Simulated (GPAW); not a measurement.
The system is W.

```
W
1.0
    -1.58234    1.58234    1.58234
     1.58234   -1.58234    1.58234
     1.58234    1.58234   -1.58234
W
1
Direct
  0.00000 0.00000 0.00000
```

| Property | Result |
| --- | --- |
| Program | GPAW 26.7.0 |
| Task | relaxation of cell and atoms |
| Functional | PBEsol |
| Dispersion | D3(BJ) |
| Potentials or basis | PAW data sets generated in the run's folder for this functional |
| Cutoff | 600 eV |
| Basis | pw |
| k mesh | 12 × 12 × 12 |
| Occupations | fermi-dirac, width 0.05 eV |
| Spin | no spin polarisation |

At the start: pressure -10.8 GPa; volume 15.85 Å³/atom.

**Question.** Where does the relaxation end?

**Answer.** Over 11 steps the energy falls by 18.5 meV/atom and the volume is 15.33 Å³/atom (-3.3 %); space group Im-3m (No. 229, to 0.05 Å).

The path:
```tsv
step	energy change (eV)	largest force (eV/Å)	pressure (GPa)	volume (Å³)
1	0.0000	0.0000	-10.82	15.85
2	-0.0185	0.0000	-0.89	15.35
3	-0.0020	0.0000	11.25	14.82
4	-0.0091	0.0000	8.38	14.94
5	-0.0168	0.0000	3.55	15.15
6	-0.0181	0.0000	-1.87	15.39
7	-0.0181	0.0000	-1.76	15.39
8	-0.0182	0.0000	-1.55	15.38
9	-0.0184	0.0000	-1.25	15.36
10	-0.0185	0.0000	-0.87	15.35
11	-0.0185	0.0000	-0.43	15.33
```

Final structure:
```
W
1.0
    -1.56478    1.56478    1.56478
     1.56478   -1.56478    1.56478
     1.56478    1.56478   -1.56478
W
1
Direct
  0.00000 0.00000 0.00000
```

Caveat: the real-space grid changes only in steps as the cell moves; pairwise dispersion overbinds metals, which lowers pressure and volume.

Cost: the PBEsol+D3(BJ) cell relaxation behind this needed 86 s on one thread of Arm Neoverse V1. The host was shared with other jobs, which can slow a run.
